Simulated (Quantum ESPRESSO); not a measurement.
Input of a Quantum ESPRESSO 7.5 run:

The input run.py:

```python
import numpy as np
from ase.calculators.espresso import Espresso, EspressoProfile
import spglib
from ase import Atoms
from ase.io import read

atoms = read('HgSe.cif')
cell, pos, num = spglib.standardize_cell((atoms.cell[:], atoms.get_scaled_positions(), atoms.numbers), to_primitive=True, symprec=1e-4)
atoms = Atoms(numbers=num, cell=cell, scaled_positions=pos, pbc=True)

input_data = {
    'control': {'calculation': 'scf', 'prefix': 'pwscf', 'outdir': './tmp', 'tprnfor': True, 'tstress': True, 'disk_io': 'nowf'},
    'system': {'ecutwfc': 60.0, 'ecutrho': 440.0, 'nbnd': 20, 'occupations': 'smearing', 'smearing': 'fd', 'degauss': 0.00367493},
    'electrons': {'conv_thr': 4e-10, 'electron_maxstep': 120, 'mixing_beta': 0.5},
}
pseudopotentials = {'Se': 'Se_pbe_v1.uspp.F.UPF', 'Hg': 'Hg_ONCV_PBE-1.0.oncvpsp.upf'}
profile = EspressoProfile(command='pw.x', pseudo_dir='pseudo')
dft = Espresso(profile=profile, input_data=input_data, pseudopotentials=pseudopotentials, kpts=(8, 8, 8), koffset=(0, 0, 0))
atoms.calc = dft

print(f'energy {atoms.get_potential_energy():.8f} eV')
print('forces (eV/A)')
print(np.round(atoms.get_forces(), 6))
print('stress (eV/A^3, Voigt)')
print(np.round(atoms.get_stress(), 8))
print(f'Fermi level {dft.get_fermi_level():.4f} eV')
```

Contents of HgSe.cif:

```cif
data_HgSe
_cell_length_a 5.80922400
_cell_length_b 5.80922400
_cell_length_c 5.80922400
_cell_angle_alpha 90.00000000
_cell_angle_beta 90.00000000
_cell_angle_gamma 90.00000000
_space_group_name_H-M_alt 'Fm-3m'
_space_group_name_Hall '-F 4 2 3'
_space_group_IT_number 225
loop_
_space_group_symop_operation_xyz
'x,y,z'
'-x,-y,-z'
'-y,x,z'
'y,-x,-z'
'-x,-y,z'
'x,y,-z'
'y,-x,z'
'-y,x,-z'
'x,-y,-z'
'-x,y,z'
'-y,-x,-z'
'y,x,z'
'-x,y,-z'
'x,-y,z'
'y,x,-z'
'-y,-x,z'
'z,x,y'
'-z,-x,-y'
'z,-y,x'
'-z,y,-x'
'z,-x,-y'
'-z,x,y'
'z,y,-x'
'-z,-y,x'
'-z,x,-y'
'z,-x,y'
'-z,-y,-x'
'z,y,x'
'-z,-x,y'
'z,x,-y'
'-z,y,x'
'z,-y,-x'
'y,z,x'
'-y,-z,-x'
'x,z,-y'
'-x,-z,y'
'-y,z,-x'
'y,-z,x'
'-x,z,y'
'x,-z,-y'
'-y,-z,x'
'y,z,-x'
'-x,-z,-y'
'x,z,y'
'y,-z,-x'
'-y,z,x'
'x,-z,y'
'-x,z,-y'
'x,y+1/2,z+1/2'
'-x,-y+1/2,-z+1/2'
'-y,x+1/2,z+1/2'
'y,-x+1/2,-z+1/2'
'-x,-y+1/2,z+1/2'
'x,y+1/2,-z+1/2'
'y,-x+1/2,z+1/2'
'-y,x+1/2,-z+1/2'
'x,-y+1/2,-z+1/2'
'-x,y+1/2,z+1/2'
'-y,-x+1/2,-z+1/2'
[... 41 lines left out ...]
'-x+1/2,-y,z+1/2'
'x+1/2,y,-z+1/2'
'y+1/2,-x,z+1/2'
'-y+1/2,x,-z+1/2'
'x+1/2,-y,-z+1/2'
'-x+1/2,y,z+1/2'
'-y+1/2,-x,-z+1/2'
'y+1/2,x,z+1/2'
'-x+1/2,y,-z+1/2'
'x+1/2,-y,z+1/2'
'y+1/2,x,-z+1/2'
'-y+1/2,-x,z+1/2'
'z+1/2,x,y+1/2'
'-z+1/2,-x,-y+1/2'
'z+1/2,-y,x+1/2'
'-z+1/2,y,-x+1/2'
'z+1/2,-x,-y+1/2'
'-z+1/2,x,y+1/2'
'z+1/2,y,-x+1/2'
'-z+1/2,-y,x+1/2'
'-z+1/2,x,-y+1/2'
'z+1/2,-x,y+1/2'
'-z+1/2,-y,-x+1/2'
'z+1/2,y,x+1/2'
'-z+1/2,-x,y+1/2'
'z+1/2,x,-y+1/2'
'-z+1/2,y,x+1/2'
'z+1/2,-y,-x+1/2'
'y+1/2,z,x+1/2'
'-y+1/2,-z,-x+1/2'
'x+1/2,z,-y+1/2'
'-x+1/2,-z,y+1/2'
'-y+1/2,z,-x+1/2'
'y+1/2,-z,x+1/2'
'-x+1/2,z,y+1/2'
'x+1/2,-z,-y+1/2'
'-y+1/2,-z,x+1/2'
'y+1/2,z,-x+1/2'
'-x+1/2,-z,-y+1/2'
'x+1/2,z,y+1/2'
'y+1/2,-z,-x+1/2'
'-y+1/2,z,x+1/2'
'x+1/2,-z,y+1/2'
'-x+1/2,z,-y+1/2'
'x+1/2,y+1/2,z'
'-x+1/2,-y+1/2,-z'
'-y+1/2,x+1/2,z'
'y+1/2,-x+1/2,-z'
'-x+1/2,-y+1/2,z'
'x+1/2,y+1/2,-z'
'y+1/2,-x+1/2,z'
'-y+1/2,x+1/2,-z'
'x+1/2,-y+1/2,-z'
'-x+1/2,y+1/2,z'
'-y+1/2,-x+1/2,-z'
'y+1/2,x+1/2,z'
'-x+1/2,y+1/2,-z'
'x+1/2,-y+1/2,z'
'y+1/2,x+1/2,-z'
'-y+1/2,-x+1/2,z'
'z+1/2,x+1/2,y'
'-z+1/2,-x+1/2,-y'
'z+1/2,-y+1/2,x'
'-z+1/2,y+1/2,-x'
'z+1/2,-x+1/2,-y'
'-z+1/2,x+1/2,y'
'z+1/2,y+1/2,-x'
'-z+1/2,-y+1/2,x'
'-z+1/2,x+1/2,-y'
'z+1/2,-x+1/2,y'
'-z+1/2,-y+1/2,-x'
'z+1/2,y+1/2,x'
'-z+1/2,-x+1/2,y'
'z+1/2,x+1/2,-y'
'-z+1/2,y+1/2,x'
'z+1/2,-y+1/2,-x'
'y+1/2,z+1/2,x'
'-y+1/2,-z+1/2,-x'
'x+1/2,z+1/2,-y'
'-x+1/2,-z+1/2,y'
'-y+1/2,z+1/2,-x'
'y+1/2,-z+1/2,x'
'-x+1/2,z+1/2,y'
'x+1/2,-z+1/2,-y'
'-y+1/2,-z+1/2,x'
'y+1/2,z+1/2,-x'
'-x+1/2,-z+1/2,-y'
'x+1/2,z+1/2,y'
'y+1/2,-z+1/2,-x'
'-y+1/2,z+1/2,x'
'x+1/2,-z+1/2,y'
'-x+1/2,z+1/2,-y'
loop_
_atom_site_label
_atom_site_type_symbol
_atom_site_symmetry_multiplicity
_atom_site_Wyckoff_symbol
_atom_site_fract_x
_atom_site_fract_y
_atom_site_fract_z
_atom_site_occupancy
Hg1 Hg 4 a 0.0000000000 0.0000000000 0.0000000000 1
Se1 Se 4 b 0.5000000000 0.0000000000 0.0000000000 1
```

Potentials or basis: SSSP 1.3 efficiency PBE.

Launch:

```console
$ OMP_NUM_THREADS=1 python run.py
```

Estimate the band gap on the k mesh.

none (metal or under the smearing width).

What does it give for the pressure?

-0.6 GPa.

The run has no spin-orbit coupling, so splittings on Hg are missing.

Time and hardware: a run of the PBE single point behind this (2 atoms in its input) needed 62 s of wall time on one thread of Intel Xeon Platinum 8259CL (Skylake/Cascade Lake). The host was shared with other jobs, which can slow a run.
